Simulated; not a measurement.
Runs of the program on Al. The structure is cubic, space group Fm-3m (No. 225). The conventional cell has a = 4.050 Å, b = 4.050 Å, c = 4.050 Å, α = 90.00°, β = 90.00°, γ = 90.00°. Al (site symmetry m-3m) is surrounded by 12 Al at 2.86 Å.

| task | level | cell | cutoff (eV) | smearing | gap on the mesh (eV) | pressure (GPa) | relaxed volume (Å³/atom) |
| --- | --- | --- | --- | --- | --- | --- | --- |
| relaxation of cell and atoms | BLYP | relaxed | - | fermi-dirac 0.05 eV | - | 0.0 | 17.38 |
| band structure | r2SCAN | as given | 130 | fermi-dirac 0.05 eV | - | -3.2 | - |
| single point | PBE | as given | 130 | gaussian 0.025 eV | none | -0.5 | - |
| single point | PBE | as given | 130 | gaussian 0.028 eV | none | -0.5 | - |
| relaxation of cell and atoms | RPBE | relaxed | - | fermi-dirac 0.05 eV | - | 0.0 | (a) |
| single point | RPBE | as given | 130 | gaussian 0.02 eV | none | 1.0 | - |

Alike in all rows: potentials or basis all-electron LAPW, scalar-relativistic; no spin polarisation; k mesh 11 × 11 × 11; basis error allowed 0.001 eV/atom.

Problem. Estimate the missing entries.

Solution. (a) 16.82.

A gap of «none» marks a metal or a gap under the smearing width.

Wall time of the runs: PBE single point (2 runs), 1.5 s each; RPBE single point, 1.5 s; r2SCAN band structure, 3 s; RPBE cell relaxation, 3.3 s; BLYP cell relaxation, 3.5 s. They ran on one thread of Arm Neoverse V1. Each time covers all that its run computed. The hosts were shared, so the times are rough. The program was a development build.
